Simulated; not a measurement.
**OsRu: how the free axis answers a strain**

OsRu, P-6m2, a = 2.735 Å, c = 4.328 Å. The structure is a Materials Project entry; whether it is the stable form wasn't checked. The program: PBE, PAW, 420 eV, Γ-centred 18×18×10 mesh on 2 atoms, Gaussian smearing 0.10 eV; no spin polarisation. Series: uniaxial strain along c, with a, b and atoms relaxed; x is the strain in per cent. y is the change of a in per cent of 2.735 Å.

| x (%) | y (%) |
| --- | --- |
| -4.0 | ? |
| -2.0 | 0.52 |
| 0.0 | 0.00 |
| 2.0 | -0.43 |
| 4.0 | -0.79 |

Fit y = c1 x + c2 x² to the other rows, say what c1 measures, and predict the missing y.

Least squares on the rows shown. y = −0.2384 x + 0.01034 x². So −c1 = 0.238 is Poisson's ratio for this pair of axes. At x = -4.0 the fit asked for gives 1.12 %. The run gave 1.13 %, so the fit is 0.01 % too low, a small miss on the scale of the series. The form still works here, 33 % of the fitted range beyond its end.

Spin–orbit coupling is left out, which can shift energies with elements as heavy as these.

Wall-clock times with 2 atoms in the input, where recorded: PBE single point, 7.4 s; PBE cell relaxation (4 runs), 3.5 to 3.7 min each. They ran on one thread (processor not recorded). Each time covers all that its run computed. The program was a development build.
